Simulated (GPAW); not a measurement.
Runs of GPAW 26.7.0 on W. It takes space group Im-3m (No. 229, cubic). The conventional cell has a = 3.165 Å, b = 3.165 Å, c = 3.165 Å, α = 90.00°, β = 90.00°, γ = 90.00°. Around W (site symmetry m-3m) lie 8 W at 2.74 Å. 

| task | level | cell | optimizer | fmax | max steps | convergence | gap on the mesh (eV) | pressure (GPa) | relaxed volume (Å³/atom) |
| --- | --- | --- | --- | --- | --- | --- | --- | --- | --- |
| single point | PBEsol | as given | - | - | - | - | none | -3.3 | - |
| single point | PBEsol | cell strained at random at fixed volume | - | - | - | - | none | -3.1 | - |
| relaxation of cell and atoms | PBEsol+D4 | relaxed | BFGS | 0.02 eV/Å | 60 | density=1e-05 forces=0.0001 | none | 0.0 | 15.49 |
| relaxation of cell and atoms | PBEsol+D3(BJ) | relaxed | BFGS | 0.02 eV/Å | 60 | density=1e-05 forces=0.0001 | none | -0.1 | (a) |

Alike in all rows: potentials or basis PAW data sets generated in the run's folder for this functional, pw; no spin polarisation; k mesh 12 × 12 × 12; cutoff (eV) 600; smearing fermi-dirac 0.05 eV.

Question: Fill in the values left out.

Answer: (a) 15.31.

Caveats: the real-space grid changes only in steps as the cell moves (some runs); pairwise dispersion overbinds metals, which lowers pressure and volume (some runs).

A k mesh can miss the band edges, and the runs leave out spin-orbit coupling on W.

A gap of «none» marks a metal or a gap under the smearing width.

Wall time of the runs: PBEsol+D3(BJ) cell relaxation, 25 s on one thread of Arm Neoverse V2; PBEsol+D4 cell relaxation, 27 s on one thread of Arm Neoverse V2; PBEsol single point (2 runs), 14 s to 1.8 min each on one thread of Arm Neoverse V1. The times give a sense of scale, and aren't a controlled comparison. The hosts were shared with other jobs.
